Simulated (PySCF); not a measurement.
# CHF3 (SMILES FC(F)F): a chain of runs

We compute a series of 19 runs (PBE0-D4/def2-TZVP, MP2/def2-TZVPP, RI-MP2/def2-QZVPP, PBE-D4/def2-TZVPP, r2SCAN-D4/def2-TZVPP, B3LYP-D4/def2-TZVPP, PBE0-D4/def2-TZVPP, wB97M-V/def2-TZVPP, and more) of CHF3. The job is set up through a Python script.

Program for the calculation: PySCF 2.14.0.

**Experimental background.**

Trifluoromethane (CHF₃), free molecule: measured properties

The values refer to the CHF₃ molecule in the gas, except for one set of distances and angles taken in the dense fluid. The rotational constant perpendicular to the symmetry axis is 10348.74 MHz, from a compilation of rotational spectroscopy [11]. Reference works give the electric dipole moment as 1.651 D [10], 1.65 D [9] and 5.51 × 10⁻³⁰ C m [8], which are the same value within rounding.

For the geometry, an earlier gas-phase electron diffraction experiment, quoted in a later paper, gave C–F = 1.3284 ± 0.0031 Å, H–C = 1.091 ± 0.014 Å and an F–C–F angle of 108.58 ± 0.44° [6]. A compiled value of that angle is 108.6° [7].

The later paper itself combined neutron and hard X-ray diffraction on the fluid around its critical point, at tens of bar and between about 25 and 60 °C. It found C–F = 1.327 Å and H–C = 1.088 Å, with nonbonded distances of 2.153 Å for F···F and 1.995 Å for H···F [6]. Both bond lengths agree with the electron diffraction results within the uncertainties of the latter. The angles in the fluid, F–C–F = 108.4° and H–C–F = 111.0°, were not refined directly but derived from the maxima of the distance distributions [6]. The H–C–F angle is about half a degree wider than exact threefold symmetry would allow with that F–C–F angle, so the two are better not imposed together on a rigid model.

The compiled first ionisation energy is 13.86 eV [1]. X-ray photoelectron spectroscopy of the free molecule gives core-level binding energies of 299.1 ± 0.2 eV for C 1s, from work of 1970, and 694.1 ± 0.2 eV for F 1s [5]. The mean static polarisability, obtained from the dielectric constant, is 3.97 × 10⁻⁴⁰ C² m² J⁻¹ [8]; it includes the vibrational (atomic) contribution and is therefore larger than a purely electronic polarisability.

Two compiled standard enthalpies of formation of the gas, −697.51 kJ/mol [2] and −695.4 kJ/mol [4], differ by 2.1 kJ/mol. The CF₃ deformation ν₃ is listed at 697 cm⁻¹ [12], an old value but close to the modern one of roughly 700 cm⁻¹.

The remaining values are doubtful. An older compiled heat of formation, −164.5 kcal/mol [3], is some 7 to 9 kJ/mol less negative than the two above. The atomisation enthalpy from the same work, 444.6 kcal/mol [3], is tied to that heat of formation and is therefore likely to be about 2 kcal/mol too small. Zero-point energy, roughly 16 kcal/mol in this molecule, also lowers the atomisation enthalpy relative to a static electronic calculation. The C–F stretching mode ν₂ is listed at 1117 cm⁻¹ [12], an old value well below the modern one of roughly 1140 cm⁻¹, and is a poor reference for a computed frequency.

Sources

[1] a printed reference work, on gas-phase proton affinities and ionisation energies
[2] a printed reference work, on standard thermodynamic data of inorganic and organic substances
[3] a printed reference work, on atomization energies and formation heats of organic molecules
[4] a printed reference work, on standard thermodynamic properties of carbon compounds
[5] a printed reference work, on core-level binding energies of small gas molecules
[6] "The structure of fluid trifluoromethane and methylfluoride" (2000, arXiv:cond-mat/0006157)
[7] a printed reference work, on bond angles and electron pair repulsion in molecules
[8] a printed reference work, on molecular polarisabilities and hyperpolarisabilities of small molecules
[9] a printed reference work, on gas-phase electric dipole moments of small molecules
[10] a printed reference work, on electric dipole moments of small molecules
[11] a printed reference work, on rotational energy levels of symmetric rotor molecules
[12] a printed reference work, on photoelectron spectra of fluoromethanes and halogenated ethane

The runs below aren't set against these values.

**1. Starting point**

CHF3 has 5 atoms, charge 0, and is taken as a singlet. SMILES: `FC(F)F`. All atoms were displaced at random from a relaxed shape. The run starts from this shape.

Bond lengths: F1–C2 1.311 Å, C2–F3 1.286 Å, C2–F4 1.350 Å, C2–H5 1.117 Å. Angles: F1–C2–F3 109.1°, F1–C2–F4 108.2°, F3–C2–F4 110.0°, F1–C2–H5 111.6°, F3–C2–H5 110.7°, F4–C2–H5 107.2°.

**2. A structure relaxation at PBE0-D4/def2-TZVP (density fitting with def2-universal-jkfit) (run 1)**

geometry.xyz reads:

```xyz
5
CHF3
F     -0.641855    -0.344737     1.082767
C      0.032073     0.036730     0.024946
F      1.027728    -0.758890    -0.150355
F     -0.793607    -0.016221    -1.041548
H      0.382487     1.092670     0.118928
```

job.py reads:

```python
# FC(F)F
from pyscf import gto, dft
from pyscf.geomopt.geometric_solver import kernel as optimise

mol = gto.M(
    atom='geometry.xyz',
    basis='def2-tzvp',
    max_memory=1860,
    verbose=3,
    spin=0,
)

mf = dft.RKS(mol, xc='pbe0')
mf = mf.density_fit(auxbasis='def2-universal-jkfit')
mf.disp = 'd4'
mf.grids.level = 4
mf.conv_tol = 1e-09
mf.max_cycle = 100
converged, mol_eq = optimise(mf, maxsteps=100)
print('converged:', converged)
print(mol_eq.tostring())

mf.reset(mol_eq)
mol = mol_eq
mf.kernel()
energy = mf.e_tot
print('E(%s) = %.9f' % ('PBE0', energy))
```

Started as:

```console
$ OMP_NUM_THREADS=1 python job.py
```

The program printed:

```text
maxiter                   100
[... 25 lines left out ...]
> Convergence Criteria:
[... 17 lines left out ...]
WARN: Mole.unit (angstrom) is changed to Bohr
[... 11 lines left out ...]
Step    0 : Gradient = 3.018e-02/5.060e-02 (rms/max) Energy = -338.0647021810
[... 31 lines left out ...]
converged SCF energy = -338.06719416432
[... 41 lines left out ...]
converged SCF energy = -338.067240102049
[... 32 lines left out ...]
Converged! =D
[... 1 line left out ...]
converged: True
F          -0.65075370       -0.33027158        1.09470285
C           0.02115819        0.05949212        0.01326612
F           1.04545680       -0.77090738       -0.16989818
F          -0.78723763       -0.02686687       -1.04116865
H           0.37901829        1.08439277        0.13637866
converged SCF energy = -338.06724041802
E(PBE0) = -338.067240418
```

Wall time 1.7 min (1 thread of Arm Neoverse V1, shared host); peak memory 1.2 GiB.

Steps, from the record of the run:

```csv
step,energy from the first frame kept (eV),largest force (eV/Å)
0,0.0000,2.6018
1,-0.0596,0.9466
2,-0.0678,0.2486
3,-0.0689,0.1213
4,-0.0691,0.0204
5,-0.0691,0.0065
```

After the run. Bond lengths: F1–C2 1.331 Å, C2–F3 1.331 Å, C2–F4 1.331 Å, C2–H5 1.093 Å. Angles: F1–C2–F3 108.5°, F1–C2–F4 108.5°, F3–C2–F4 108.5°, F1–C2–H5 110.4°, F3–C2–H5 110.4°, F4–C2–H5 110.4°.

**3. Vibrational wavenumbers at PBE0-D4/def2-TZVP (density fitting with def2-universal-jkfit) (run 2)**

mol.xyz reads:

```xyz
5

F     -0.553321    -0.049493     1.122043
C      0.118509     0.339803     0.040574
F      1.143169    -0.490325    -0.142618
F     -0.690008     0.252579    -1.013748
H      0.476369     1.364704     0.163687
```

job.py reads:

```python
from pyscf import gto, dft, symm
from pyscf.hessian import thermo

molecule = gto.M(
    atom='mol.xyz',
    max_memory=1860,
    basis='def2-tzvp',
    verbose=3,
)

ks = dft.RKS(molecule)
ks.xc = 'pbe0'
ks = ks.density_fit(auxbasis='def2-universal-jkfit')
ks.disp = 'd4'
ks.max_cycle = 100
ks.conv_tol = 1e-09
ks.grids.level = 4
ks.kernel()

e_tot = ks.e_tot
print('Final energy', e_tot)
hess = ks.Hessian().kernel()
modes = thermo.harmonic_analysis(molecule, hess)
thermo.dump_normal_mode(molecule, modes)
symm.geom.TOLERANCE = 1e-3  # for the symmetry number
th = thermo.thermo(ks, modes['freq_au'], 298.15, 101325)
thermo.dump_thermo(molecule, th)
```

Started as:

```console
$ OMP_NUM_THREADS=1 python job.py
```

The program printed:

```text
converged SCF energy = -338.067240323383
Final energy -338.06724032338343

WARN: DFTD4 does not support analytical Hessian, using finite difference.

WARN: Mole.unit (angstrom) is changed to Bohr

[... 50 lines left out ...]
Gibbs free energy [Eh] -338.06788
```

Wall time 4.1 min (1 thread of Arm Neoverse V1, shared host); peak memory 1.7 GiB.

Runs 3 to 4 aren't shown in full; the table further down has their settings and results.

**4. A single-point energy at PBE-D4/def2-TZVPP (run 5)**

run.py reads:

```python
# FC(F)F
from pyscf import gto, dft

molecule = gto.Mole()
molecule.atom = '''
F     -1.229747    -0.624124     2.068689
C      0.039983     0.112424     0.025069
F      1.975627    -1.456803    -0.321061
F     -1.487664    -0.050771    -1.967524
H      0.716240     2.049206     0.257719
'''
molecule.max_memory = 1860
molecule.spin = 0
molecule.charge = 0
molecule.verbose = 3
molecule.unit = 'bohr'
molecule.basis = 'def2-tzvpp'
molecule.build()

mf = dft.RKS(molecule, xc='pbe')
mf.grids.level = 5
mf.disp = 'd4'
mf.conv_tol = 1e-10
mf.kernel()
if not mf.converged:
    mf = mf.newton().run(mf.mo_coeff, mf.mo_occ)

e_final = mf.e_tot
print(f'total energy: {e_final:.8f} hartree')
```

Started as:

```console
$ OMP_NUM_THREADS=1 python run.py
```

The program printed:

```text
converged SCF energy = -338.067797794434
total energy: -338.06779779 hartree
```

Wall time 23 s (1 thread of Arm Neoverse V1, shared host); peak memory 0.84 GiB.

Runs 6 to 18 aren't shown in full; the table further down has their settings and results.

**5. The doublet cation: the energy at UB3LYP/6-31G(d) (spherical functions) (run 19)**

mol.xyz reads:

```xyz
5

F     -0.650754    -0.330272     1.094703
C      0.021158     0.059492     0.013266
F      1.045457    -0.770907    -0.169898
F     -0.787238    -0.026867    -1.041169
H      0.379018     1.084393     0.136379
```

job.py reads:

```python
from pyscf import gto, dft

mol = gto.M(
    atom='mol.xyz',
    spin=1,
    basis='6-31g*',
    max_memory=1860,
    charge=1,
    verbose=3,
)

calc0 = dft.UKS(mol, xc='b3lyp')
calc0.grids.level = 5
calc0.conv_tol = 1e-10
calc0.kernel()
if not calc0.converged:
    calc0 = calc0.newton().run(calc0.mo_coeff, calc0.mo_occ)

energy = calc0.e_tot
print('E = %.10f Eh' % energy)
```

Started as:

```console
$ OMP_NUM_THREADS=1 python job.py
```

The program printed:

```text
WARN: HOMO -0.405686566103528 >= LUMO -0.405686566103529

converged SCF energy = -337.709121062262  <S^2> = 0.75463363  2S+1 = 2.0046283
E = -337.7091210623 Eh
```

Run time: 17 s. Hardware: 1 thread of Arm Neoverse V1, shared host; peak memory 0.33 GiB.

**6. Overview of the runs**

```csv
run,level,task,optimizer,partner,energy (Eh),dipole moment (D) of the reference,HOMO energy (eV),LUMO energy (eV),wall time
1,PBE0-D4/def2-TZVP (density fitting with def2-universal-jkfit),optimise,geomeTRIC,base,-338.067240,1.55,-11.34,1.97,1.7 min
2,PBE0-D4/def2-TZVP (density fitting with def2-universal-jkfit),frequencies,–,base,-338.067240,1.55,-11.34,1.97,4.1 min
3,MP2/def2-TZVPP,energy,–,base,-337.832493,1.81,-16.23,4.53,7.2 s
4,RI-MP2/def2-QZVPP (density fitting with def2-universal-jkfit),energy,–,base,-337.933517,1.82,-16.25,3.18,4.8 s
5,PBE-D4/def2-TZVPP,energy,–,base,-338.067798,1.43,-9.42,1.14,23 s
6,r2SCAN-D4/def2-TZVPP,energy,–,base,-338.251329,1.50,-9.88,2.08,55 s
7,B3LYP-D4/def2-TZVPP,energy,–,base,-338.396774,1.57,-11.12,1.52,26 s
8,PBE0-D4/def2-TZVPP,energy,–,base,-338.067577,1.56,-11.34,1.97,26 s
9,wB97M-V/def2-TZVPP,energy,–,base,-338.309737,1.56,-13.80,3.45,99 s
10,B2PLYP/def2-TZVPP,energy,–,base,-338.204193,1.69,-13.25,2.76,27 s
11,SVWN5/def2-TZVPP,energy,–,base,-336.159559,1.49,-9.60,1.03,17 s
12,M06-2X/def2-TZVPP,energy,–,base,-338.276420,1.64,-13.22,2.56,57 s
13,B3LYP/6-31G* (spherical functions),energy,–,base,-338.222099,1.39,-10.55,3.24,8.4 s
14,HF/STO-3G,energy,–,base,-332.093490,1.09,-11.79,16.36,0.75 s
15,UMP2/def2-TZVPP,energy,–,cation,-337.286821,–,-25.17,-13.82,76 s
16,UPBE-D4/def2-TZVPP,energy,–,cation,-337.565737,–,-18.24,-17.91,54 s
17,UB3LYP-D4/def2-TZVPP,energy,–,cation,-337.869020,–,-20.21,-17.58,58 s
18,UPBE0-D4/def2-TZVPP,energy,–,cation,-337.540932,–,-20.55,-17.30,53 s
19,UB3LYP/6-31G* (spherical functions),energy,–,cation,-337.709121,–,-19.91,-17.36,17 s
```

**7. Results**

| quantity | value |
| --- | --- |
| doublet cation, run 19: total energy | -337.70912 Eh |
| doublet cation, run 19: HOMO energy (highest over α and β) | -19.91 eV |
| doublet cation, run 19: LUMO energy (lowest over α and β) | -17.36 eV |
| doublet cation, run 19: ⟨S²⟩ | 0.755 |
| vertical ionisation energy (to the doublet cation), MP2/def2-TZVPP | 14.849 eV |
| vertical ionisation energy (to the doublet cation), PBE-D4/def2-TZVPP | 13.662 eV |
| vertical ionisation energy (to the doublet cation), B3LYP-D4/def2-TZVPP | 14.361 eV |
| vertical ionisation energy (to the doublet cation), PBE0-D4/def2-TZVPP | 14.331 eV |
| vertical ionisation energy (to the doublet cation), B3LYP/6-31G* | 13.959 eV |

At MP2/def2-TZVPP: removing an electron at fixed nuclei costs 14.85 eV (1433 kJ/mol). At PBE-D4/def2-TZVPP: the vertical ionisation energy comes to 13.66 eV (315 kcal/mol). −ε(HOMO) before ionisation, 9.42 eV, is 4.24 eV below this ionisation energy. At B3LYP-D4/def2-TZVPP: removing an electron at fixed nuclei costs 14.36 eV (1386 kJ/mol). −ε(HOMO) before ionisation, 11.12 eV, is 3.24 eV below this ionisation energy. At PBE0-D4/def2-TZVPP: removing an electron at fixed nuclei costs 14.33 eV (330 kcal/mol). Totals of different functionals can't be ranked against each other. In run 14 the basis is minimal, so the values are rough. All runs together took 16 min, the longest 4.1 min.
